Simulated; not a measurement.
# Vibrational response of LiPb at 15 GPa

Level of theory: DFT PBEsol, scalar-relativistic, plane waves, PAW. Settings: 420 eV plane-wave cutoff, Γ-centred 14×14×14 mesh, Fermi-Dirac smearing of 0.15 eV. No spin polarisation. Phonons by linear response, acoustic sum rule imposed.

The cell, relaxed at 15 GPa:
```
Li Pb
1.0
     2.29091    1.32266    1.87052
    -2.29091    1.32266    1.87052
     0.00000   -2.64532    1.87052
Li Pb
1 1
Direct
  0.50000 0.50000 0.50000
  0.00000 0.00000 0.00000
```

In a metal, frequencies and elastic constants depend on the k mesh and the smearing, soft modes and shear constants most. Spin–orbit coupling is left out, which can shift energies with elements as heavy as these. Other phases may be more stable at this pressure.

Optical modes at Γ; i marks an imaginary frequency:
```
frequency (cm⁻¹) degeneracy
             348           3
```

All 3 optical modes at Γ are real: no displacement of atoms at fixed cell lowers the energy to second order. Strains and modes at other wave vectors aren't tested by this run.

Cost: 1 run of about 0.61 core-minutes, on Arm Neoverse V1 (shared hosts).